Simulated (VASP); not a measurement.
YC2:

```xyz
3
Lattice="-1.8385 1.8385 3.0941 1.8385 -1.8385 3.0941 1.8385 1.8385 -3.0941" Properties=species:S:1:pos:R:3 pbc="T T T"
Y     0.0000    0.0000    0.0000
C     0.0000    0.0000    3.7432
C     0.0000    0.0000    2.4450
```

Base run:

```yaml
Program: VASP 6.6.1
Functional: r2SCAN
Potentials_or_basis: VASP PAW PBE potentials, release 64 (Y_sv, C)
Cutoff: 520 eV
k_mesh: 10 × 10 × 10
Occupations: fermi-dirac, width 0.05 eV
Spin: no spin polarisation
Hubbard_terms: Y d U = 5 eV
```

Its results: band gap on the k mesh none (metal or under the smearing width); pressure 8.9 GPa; largest force 0.189 eV/Å.

Q: After a change of settings the same cell gave: band gap on the k mesh none (metal or under the smearing width); pressure 3.3 GPa; largest force 0.175 eV/Å. Which change was it?
A. hubbard terms from Y d U = 5 eV to Y d U = 6 eV
B. hubbard terms from Y d U = 5 eV to none
C. hubbard terms from Y d U = 5 eV to Y d U = 2 eV

A: C.

Caveats: the PAW data sets were made with another functional, which shifts forces and pressure a little; U without spin polarisation on a metal has little footing; the U is typed as a test and isn't derived for this compound.

Wall times with 3 atoms in the input: r2SCAN+U single point (6 runs), 4.5 to 5.1 min each; r2SCAN single point, 4.7 min. They ran on one MPI rank of AMD EPYC 9R45 (Zen 5). Launch command: `mpirun -np 1 vasp_std > vasp.out`. The times give a sense of scale, and aren't a controlled comparison. The hosts were shared with other jobs, which can slow a run.
